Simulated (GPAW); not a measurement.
The system is ScAl3.

```xyz
4
Lattice="4.0878 0.0000 0.0000 0.0000 4.0878 0.0000 0.0000 0.0000 4.0878" Properties=species:S:1:pos:R:3 pbc="T T T"
Sc    0.0000    0.0000    0.0000
Al    2.0439    2.0439    0.0000
Al    0.0000    2.0439    2.0439
Al    2.0439    0.0000    2.0439
```

The cell is a database's computed one.

| Item | Value |
| --- | --- |
| Program | GPAW 26.7.0 |
| Task | relaxation of cell and atoms |
| Functional | PBE |
| Dispersion | D3(BJ) |
| Potentials or basis | GPAW PAW data sets (gpaw-data 1.2.1) |
| Cutoff | 600 eV |
| Basis | pw |
| k mesh | 7 × 7 × 7 |
| Occupations | fermi-dirac, width 0.05 eV |
| Spin | no spin polarisation |

At the start: pressure -2.6 GPa; volume 17.08 Å³/atom.

**Question.** Where does the relaxation end?

**Answer.** Over 3 steps the energy falls by 3.9 meV/atom and the volume is 16.59 Å³/atom (-2.9 %); space group Pm-3m (No. 221, to 0.05 Å).

Step by step:
| step | energy change (eV) | largest force (eV/Å) | pressure (GPa) | volume (Å³) |
| --- | --- | --- | --- | --- |
| 1 | 0.0000 | 0.0000 | -2.56 | 68.31 |
| 2 | -0.0030 | 0.0000 | -2.31 | 68.11 |
| 3 | -0.0157 | 0.0000 | 0.07 | 66.34 |

Final structure:
```
Sc Al
1.0
     4.04821    0.00000    0.00000
     0.00000    4.04821    0.00000
     0.00000    0.00000    4.04821
Sc Al
1 3
Cartesian
  0.0000 0.0000 0.0000
  2.0241 2.0241 0.0000
  0.0000 2.0241 2.0241
  2.0241 0.0000 2.0241
```

Caveat: the real-space grid changes only in steps as the cell moves; pairwise dispersion overbinds metals, which lowers pressure and volume.

The PBE+D3(BJ) cell relaxation behind this (4 atoms in its input) took 55 s (wall time) on one thread of Arm Neoverse V1. The host was shared with other jobs, which can slow a run.
